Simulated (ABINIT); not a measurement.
# BiO (R3m) in ABINIT: relaxation of cell and atoms with LDA

Aim: the relaxation of cell and atoms of BiO with LDA.

All numbers are computed with ABINIT 10.8.3 (patched build); they aren't measurements. Logs are shortened: lines on timing, memory, paths and dates and some standing lists are left out, and cuts for length are marked. The log counts tension as positive stress, the text compression.

**1. The crystal as given**

The structure is trigonal, space group R3m (No. 160). Conventional cell: a = 4.000 Å, b = 4.000 Å, c = 9.367 Å, α = 90.00°, β = 90.00°, γ = 120.00°. Bi (site symmetry 3m) has 4 O at 2.41 to 2.44 Å as nearest neighbours. Around O (site symmetry 3m) lie 4 Bi at 2.41 to 2.44 Å.

The cell comes from a database or a generator and needn't be the stable form of this composition.

**2. Relaxation of cell and atoms, LDA**

File run.abi:

```
# Pseudopotentials
pp_dirpath "./"
pseudos "Bi.LDA_PW-JTH.xml, O.LDA_PW-JTH.xml"

# Structure
acell 7.3387894634 7.3387894634 7.3387894634
rprim
     0.5149705604     0.2973183917     0.8039944626
    -0.5149705604     0.2973183917     0.8039944626
     0.0000000000    -0.5946367834     0.8039944626
ntypat 2
znucl 83 8
natom 2
typat 1 2
xred
     0.0072720000     0.0072720000     0.0072720000
     0.2677280000     0.2677280000     0.2677280000
chkprim 0
chksymtnons 0
tolsym 1.0e-6

# Plane-wave basis
ecut 816.341587 eV
pawecutdg 52.0

# k points
kptopt 1
ngkpt 8 8 8
nshiftk 1
shiftk 0.0 0.0 0.0

# Exchange and correlation
ixc 7

# Bands and occupations
nband 15
occopt 3
tsmear 0.00183747

# SCF cycle
nstep 100
tolvrs 1.0e-9

# Output
iomode 3
prtwf 0
prtden 0
prteig 0
prtebands 0
enunit 1

# Relaxation
ionmov 2
ntime 60
tolmxf 5.0e-5
optcell 2
dilatmx 1.08
ecutsm 0.5
```

Potentials or basis: JTH PAW LDA v2.0.

The run is started by

```console
> abinit run.abi > log 2>&1
```

run.abo:

```text
.Version 10.8.3 of ABINIT
 Symmetries : space group R3 m (#160); Bravais hR (rhombohedral)
================================================================================
 Values of the parameters that define the memory need of the present run
     intxc =       0    ionmov =       2      iscf =      17    lmnmax =      18
     lnmax =       6     mgfft =      40  mpssoang =       3    mqgrid =    3001
     natom =       2  nloc_mem =       2    nspden =       1   nspinor =       1
    nsppol =       1      nsym =       6    n1xccc =       1    ntypat =       2
    occopt =       3   xclevel =       1
       mpw =        2904          nfft =       64000          nkpt =          65
 PAW method is used; the additional fine FFT grid is defined by:
   mgfftf=        54    nfftf =    157464
================================================================================
================================================================================

--------------------------------------------------------------------------------
------------- Echo of variables that govern the present computation ------------
--------------------------------------------------------------------------------
 -outvars: echo values of preprocessed input variables --------
            acell      7.3387894634E+00  7.3387894634E+00  7.3387894634E+00 Bohr
              amu      2.08980370E+02  1.59994000E+01
          chkprim           0
      chksymtnons           0
          dilatmx      1.08000000E+00
             ecut      3.00000000E+01 Hartree
           ecutsm      5.00000000E-01 Hartree
           enunit           1
           ionmov           2
                       outvar_i_n : Printing only first  50 k-points.
              ixc           7
                       outvar_i_n : Printing only first  50 k-points.
         kptrlatt        8    0    0      0    8    0      0    0    8
          kptrlen      5.87103157E+01
            natom           2
            nband          15
            ngfft          40      40      40
          ngfftdg          54      54      54
             nkpt          65
            nstep         100
             nsym           6
            ntime          60
           ntypat           2
                       prtocc : prtvol=0, do not print more k-points.
           occopt           3
          optcell           2
        pawecutdg      5.20000000E+01 Hartree
           prtden           0
        prtebands           0
           prteig           0
            prtwf           0
            rprim      5.1497056040E-01  2.9731839170E-01  8.0399446260E-01
                      -5.1497056040E-01  2.9731839170E-01  8.0399446260E-01
                       0.0000000000E+00 -5.9463678340E-01  8.0399446260E-01
          spgroup         160
           tolsym      1.00000000E-06
           tolvrs      1.00000000E-09
           tsmear      1.83747000E-03 Hartree
            typat      1  2
           useylm           1
                       outvars : Printing only first  50 k-points.
[... 1673 lines left out ...]

 cartesian coordinates (angstrom) at end:
    1     -0.00000000000000    -0.00000000000000     0.06418106435841
    2      0.00000000000000     0.00000000000000     2.44293287124761

 cartesian forces (hartree/bohr) at end:
    1      0.00000000000000    -0.00000000000000     0.00000110369644
    2     -0.00000000000000     0.00000000000000    -0.00000110369644
 frms,max,avg= 6.3721944E-07 1.1036964E-06   0.000E+00  0.000E+00 -7.572E-06 h/b

 cartesian forces (eV/Angstrom) at end:
    1      0.00000000000000    -0.00000000000000     0.00005675435309
    2     -0.00000000000000     0.00000000000000    -0.00005675435309
 frms,max,avg= 3.2767141E-05 5.6754353E-05   0.000E+00  0.000E+00 -3.894E-04 e/A
 length scales=  7.164026011011  7.164026011011  7.164026011194 bohr
              =  3.791039300772  3.791039300772  3.791039300868 angstroms
 Fermi (or HOMO) energy (eV) =   7.34750   Average Vxc (eV)=  -9.77008
 Eigenvalues (   eV  ) for nkpt=  65  k points:
 kpt#   1, nband= 15, wtk=  0.00195, kpt=  0.0000  0.0000  0.0000 (reduced coord)
 -16.41244  -16.41244  -16.38923  -16.35116  -16.35116  -12.56775   -2.94109    2.69883
   2.69883    2.95973    9.47325    9.47325    9.94473   12.95907   17.40883
 prteigrs : prtvol=0 or 1, do not print more k-points.

--- !EnergyTerms
iteration_state     : {dtset: 1, itime: 16, icycle: 1, }
comment             : Components of total free energy in Hartree
kinetic             :  1.22070161025625E+01
hartree             :  2.34981096989636E+01
xc                  : -5.39850873300726E+00
Ewald energy        : -6.50899896244043E+01
psp_core            :  2.36906858412163E+00
local_psp           : -7.72636398238968E+01
PAW spherical_terms :  2.12030379209732E+01
internal            : -8.84749058746875E+01
'-kT*entropy'       : -3.99926765541461E-04
total_energy        : -8.84753058014530E+01
total_energy_eV     : -2.40753571939462E+03
...

--- !EnergyTermsDC
iteration_state     : {dtset: 1, itime: 16, icycle: 1, }
comment             : '"Double-counting" decomposition of free energy'
band_energy         : -6.41366004727752E+00
Ewald energy        : -6.50899896244043E+01
psp_core            :  2.36906858412163E+00
xc_dc               : -2.22803535161042E+01
PAW spherical_terms :  2.94003603928598E+00
internal            : -8.84748985643784E+01
'-kT*entropy'       : -3.99926765541461E-04
total_energy_dc     : -8.84752984911439E+01
total_energy_dc_eV  : -2.40753552047098E+03
...

--- !EnergyTermsWithPAWCore
iteration_state     : {dtset: 1, itime: 16, icycle: 1, }
comment             : 'Components of total free energy, including PAW core contributions'
Total energy        : -2.15942538977850E+04
Total energy DC     : -2.15942538904747E+04
Total energy (eV)   : -5.87609583506408E+05
Total energy DC (eV): -5.87609583307485E+05
...

 rms coord change=  2.3212E-04   atom, delta coord (reduced):
     1       -0.000232115435     -0.000232115435     -0.000232115435
     2        0.000232115435      0.000232115435      0.000232115435

 Cartesian components of stress tensor (hartree/bohr^3)
  sigma(1 1)=  5.05794402E-08  sigma(3 2)=  0.00000000E+00
  sigma(2 2)=  5.05777908E-08  sigma(3 1)=  0.00000000E+00
  sigma(3 3)=  5.57558114E-08  sigma(2 1)=  0.00000000E+00

-Cartesian components of stress tensor (GPa)         [Pressure= -1.5388E-03 GPa]
- sigma(1 1)=  1.48809851E-03  sigma(3 2)=  0.00000000E+00
- sigma(2 2)=  1.48804998E-03  sigma(3 1)=  0.00000000E+00
- sigma(3 3)=  1.64039260E-03  sigma(2 1)=  0.00000000E+00

== END DATASET(S) ==============================================================
================================================================================

 -outvars: echo values of variables after computation  --------
            acell      7.1640260110E+00  7.1640260110E+00  7.1640260112E+00 Bohr
           etotal     -8.8475298491E+01
            fcart      6.2542627204E-22 -3.9876725082E-22  1.1036964446E-06
                      -6.2542627204E-22  3.9876725082E-22 -1.1036964446E-06
            rprim      5.1775372563E-01  2.9892525290E-01  8.0160761771E-01
                      -5.1775372563E-01  2.9892525290E-01  8.0160761771E-01
                       0.0000000000E+00 -5.9785050577E-01  8.0160761769E-01
           strten      5.0579440152E-08  5.0577790751E-08  5.5755811374E-08
                       0.0000000000E+00  0.0000000000E+00  0.0000000000E+00
           xangst     -2.1867492280E-18 -4.7065631214E-18  6.4181064358E-02
                       1.9671134247E-17  5.3872452534E-17  2.4429328712E+00
             xred      7.0398845652E-03  7.0398845652E-03  7.0398845652E-03
                       2.6796011543E-01  2.6796011543E-01  2.6796011543E-01
 Calculation completed.
```

Run time: 27 min. Hardware: 1 thread of AMD EPYC 7R43 (Zen 3), shared host; peak memory 0.2 GiB.

What came out:

- Free energy: -2407.5355 eV
- Relaxed volume: 20.28 Å³/atom
- Relaxed cell: a = 3.791 Å, b = 3.791 Å, c = 3.791 Å, α = 62.36°, β = 62.36°, γ = 62.36°
- Space group after relaxing (to 0.05 Å): R3m (No. 160)
- Energy gained by relaxing: 23.0 meV/atom
- Ionic steps: 16
- Pressure after relaxing: 0.0 GPa
- Band gap on the k mesh: none (metal or under the smearing width)
- Valence electrons inside the program's atomic spheres: Bi 12.07; O 4.46

Step by step:
```csv
step,energy change (eV),largest force (eV/Å),pressure (GPa),volume (Å³)
1,0.0000,0.0462,-5.18,43.26
2,-0.0197,0.0386,-4.03,42.58
3,-0.0455,0.0110,0.49,40.38
4,-0.0458,0.0129,-0.04,40.61
5,-0.0459,0.0115,-0.01,40.59
6,-0.0459,0.0026,0.07,40.56
7,-0.0459,0.0031,0.05,40.56
8,-0.0459,0.0049,0.01,40.58
9,-0.0459,0.0049,0.00,40.59
10,-0.0459,0.0046,-0.02,40.59
11,-0.0459,0.0041,-0.04,40.60
12,-0.0459,0.0029,-0.07,40.61
13,-0.0460,0.0015,-0.09,40.61
14,-0.0460,0.0002,-0.06,40.59
15,-0.0460,0.0005,-0.02,40.57
16,-0.0460,0.0001,0.00,40.56
```

Final structure:
```cif
data_structure
_symmetry_space_group_name_H-M 'P 1'
_symmetry_Int_Tables_number 1
_cell_length_a 3.7910
_cell_length_b 3.7910
_cell_length_c 3.7910
_cell_angle_alpha 62.363
_cell_angle_beta 62.363
_cell_angle_gamma 62.363
_cell_volume 40.56
loop_
_atom_site_label
_atom_site_type_symbol
_atom_site_fract_x
_atom_site_fract_y
_atom_site_fract_z
_atom_site_occupancy
Bi1 Bi 0.00704 0.00704 0.00704 1
O1 O 0.26796 0.26796 0.26796 1
```

Caveat: spin-orbit coupling is left out, which moves the levels of the heavy elements; an odd number of electrons without spin polarisation forces a metal; a magnetic or distorted state may lie lower.
